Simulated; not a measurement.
## How far is PAW off for BaAg₂S₂?

```xyz
5
Lattice="4.3860 0.0000 0.0000 -2.1930 3.7984 0.0000 0.0000 0.0000 7.1940" Properties=species:S:1:pos:R:3 pbc="T T T"
Ba    0.0000    0.0000    0.0000
Ag    0.0000    2.5323    4.4783
Ag    2.1930    1.2661    2.7157
S     0.0000    2.5323    1.8194
S     2.1930    1.2661    5.3746
```

Atom numbers follow the list: Ba1, Ag2, Ag3, S4, S5.

The cell is COD entry 1509711, as deposited and not checked against the literature; nothing was relaxed.

No spin–orbit coupling, which matters for the heavy atoms here.

Levels of theory: DFT, PBE, PAW with the program's default frozen-core files, scalar-relativistic; DFT, PBE, all-electron PAW with datasets made for the crystal, scalar-relativistic; DFT, PBE, all-electron LAPW, scalar-relativistic.

For PAW: a Γ-centred 6×6×3 k mesh, Fermi–Dirac smearing of 0.02 eV, cutoff 420 eV, no spin polarisation. The crystal-made all-electron datasets (AE datasets) take a cutoff of 260 eV at this cell. LAPW targets a basis error of 1 meV/atom. The runs share mesh, smearing and spin set-up. Plane-wave (PAW) pressures include the program's estimate of the Pulay term.

Stress and pressure are positive in compression.

No spin–orbit coupling: at heavy atoms the gradients can be off by tens of per cent for that reason.

Levels count from the top of the valence band.

```json
{"quantity": "pressure (GPa)", "PAW": "0.95", "AE datasets": "0.95", "LAPW": "0.95"}
{"quantity": "stress xx (GPa)", "PAW": "0.90", "AE datasets": "0.90", "LAPW": "0.90"}
{"quantity": "stress zz (GPa)", "PAW": "1.05", "AE datasets": "1.05", "LAPW": "1.06"}
{"quantity": "force on Ag2, z (eV/Å)", "PAW": "0.039", "AE datasets": "0.038", "LAPW": "0.038"}
{"quantity": "force on S4, z (eV/Å)", "PAW": "0.077", "AE datasets": "0.075", "LAPW": "0.075"}
{"quantity": "band gap (eV)", "PAW": "0.970", "AE datasets": "0.972", "LAPW": "0.972"}
{"quantity": "highest filled level at M (eV)", "PAW": "-0.729", "AE datasets": "-0.729", "LAPW": "-0.729"}
{"quantity": "lowest empty level at M (eV)", "PAW": "2.506", "AE datasets": "2.508", "LAPW": "2.508"}
{"quantity": "highest filled level at K (eV)", "PAW": "-0.415", "AE datasets": "-0.414", "LAPW": "-0.414"}
{"quantity": "lowest empty level at K (eV)", "PAW": "3.498", "AE datasets": "3.499", "LAPW": "3.499"}
{"quantity": "highest filled level at L (eV)", "PAW": "-0.308", "AE datasets": "-0.308", "LAPW": "-0.308"}
{"quantity": "lowest empty level at L (eV)", "PAW": "2.495", "AE datasets": "2.496", "LAPW": "2.496"}
{"quantity": "field gradient Vzz at Ba1 (10²¹ V/m²)", "PAW": "-1.26", "AE datasets": "-1.26", "LAPW": "–"}
{"quantity": "field gradient Vzz at Ag2 (10²¹ V/m²)", "PAW": "0.33", "AE datasets": "0.33", "LAPW": "–"}
{"quantity": "field gradient Vzz at S4 (10²¹ V/m²)", "PAW": "0.33", "AE datasets": "0.33", "LAPW": "–"}
```

Timing: 3 timed runs behind this (inputs of 5 atoms) took 13 to 17 s of wall time each, on 2 threads (processor not recorded). The program was a development build.
